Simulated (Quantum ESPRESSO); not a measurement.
**CaP2Ru2 under changes of volume**

One of the cells (16.256 Å³/atom); the others are scaled copies at fixed shape and fractional positions:

```
Ru Ca P
1.0
    -2.02330    2.02330    4.96367
     2.02330   -2.02330    4.96367
     2.02330    2.02330   -4.96367
Ru Ca P
2 1 2
Direct
  0.25000 0.75000 0.50000
  0.75000 0.25000 0.50000
  0.00000 0.00000 0.00000
  0.36429 0.36429 0.00000
  0.63571 0.63571 0.00000
```

The cell is a database's computed one.

- Program: Quantum ESPRESSO 7.5
- Functional: LDA
- Potentials or basis: GBRV 1.5 LDA
- Cutoff: 612 eV
- Density cutoff: 4898 eV
- k mesh: 9 × 9 × 9
- Occupations: fermi-dirac, width 0.05 eV
- Spin: no spin polarisation

| volume (Å³/atom) | energy over the lowest point (meV/atom) | pressure (GPa) | largest force (eV/Å) |
| --- | --- | --- | --- |
| 15.281 | ? | ? | ? |
| 15.606 | 0.00 | 0.6 | 0.551 |
| 15.931 | 2.44 | -3.0 | 0.248 |
| 16.256 | 11.81 | -6.3 | 0.032 |
| 16.581 | 27.38 | -9.1 | 0.290 |
| 16.906 | 48.42 | -11.7 | 0.528 |
| 17.231 | 74.36 | -13.9 | 0.748 |

What does the run at 15.281 Å³/atom give?

Energy over the lowest point 5.38 meV/atom; pressure 4.7 GPa; largest force 0.880 eV/Å.

Worked out: A Birch-Murnaghan fit of order 3 (a polynomial in V^(-2/3)) to the other rows has its minimum at 15.66 Å³/atom with B0 = V·E''(V) = 182 GPa and B' = 4.7 at fixed shape and positions, which overstates the stiffness. It gives 5.37 meV/atom at 15.281 Å³/atom, against the run's 5.38, and -dE/dV = 4.7 GPa, against 4.7.

Energies are extrapolated to zero smearing.

Cost: 7 timed runs behind this (LDA single point; inputs of 5 atoms) needed 1.7 to 2 min of wall time each (median 1.8 min), on 2 MPI ranks of Arm Neoverse V2. Launch command: `OMP_NUM_THREADS=1 mpirun -n 2 pw.x -nk 2 -in pw.in > pw.out`. The hosts were shared, so the times are rough.
